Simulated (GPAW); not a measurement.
Set up this calculation in GPAW 26.7.0, as an ASE script.

* Task: band structure
* Functional: LDA
* Potentials or basis: the program's PAW data sets (release 1.2.1) made for this functional
* Cutoff: 600 eV
* Basis: pw
* k mesh: 6 × 6 × 4
* Occupations: fermi-dirac, width 0.05 eV
* Spin: no spin polarisation
* Maxiter: 150
* Band path: GMKGALHA,LM,KH
* Band points: 60

The system is AlAs.

```
As Al
1.0
     4.00239    0.00000    0.00000
    -2.00120    3.46617    0.00000
     0.00000    0.00000    6.57780
As Al
2 2
Direct
  0.66667 0.33333 0.87532
  0.33333 0.66667 0.37532
  0.66667 0.33333 0.50068
  0.33333 0.66667 0.00068
```

Measurements of this composition are mostly on another form, of space group No. 216.

One way to write it, as run:

run.py

```python
from ase import Atoms
from ase.dft.bandgap import bandgap
from ase.io import write
from ase.units import GPa
from gpaw import GPAW, PW

atoms = Atoms(['As', 'As', 'Al', 'Al'],
              cell=[[4.002394052, 0.0, 0.0],
                    [-2.001197026, 3.466174925, 0.0],
                    [0.0, 0.0, 6.577805]],
              scaled_positions=[[0.6666666667, 0.3333333333, 0.875317],
                                [0.3333333333, 0.6666666667, 0.375317],
                                [0.6666666667, 0.3333333333, 0.500683],
                                [0.3333333333, 0.6666666667, 0.000683]],
              pbc=True)

calc = GPAW(mode=PW(600),
            xc='LDA',
            kpts={'size': (6, 6, 4), 'gamma': True},
            occupations={'name': 'fermi-dirac', 'width': 0.05},
            nbands=18,
            convergence={'density': 1e-05, 'energy': 1e-05},
            maxiter=150,
            txt='gpaw.txt')
atoms.calc = calc
energy = atoms.get_potential_energy()
forces = atoms.get_forces()
stress = atoms.get_stress()
calc.write('gs.gpw')
write('result.traj', atoms)
print(f'Energy: {energy:.6f} eV')
print('Forces (eV/A):')
print(forces.round(4))
print('Stress (GPa):', (stress / GPa).round(3))
print('Fermi level:', round(calc.get_fermi_level(), 4), 'eV')
print(f'Gap: {bandgap(calc)[0]:.4f} eV, direct: {bandgap(calc, direct=True)[0]:.4f} eV')

path = atoms.cell.bandpath('GMKGALHA,LM,KH', npoints=60, eps=1e-4)
bs_calc = calc.fixed_density(kpts=path, symmetry='off', nbands=34,
                             convergence={'bands': 'CBM+6.0', 'eigenstates': 1e-6}, txt='bands.txt')
bs = bs_calc.band_structure()
bs.write('bs.json')
print(f'Gap on the path: {bandgap(bs_calc)[0]:.4f} eV')
```

Potentials or basis: the program's PAW data sets (release 1.2.1) made for this functional, pw.

Launch:

```bash
$ OMP_NUM_THREADS=1 python run.py
```

Results of the run:

```
Pressure                : -1.4 GPa
Largest force           : 0.003 eV/Å
Band gap on the k mesh  : 1.65 eV, indirect (least direct gap 1.66 eV)
Band gap along the path : 1.60 eV, indirect (least direct gap 1.66 eV)
```

Run time: 75 s on 1 thread of Arm Neoverse V1, with other jobs on the host, peak memory 0.36 GiB.
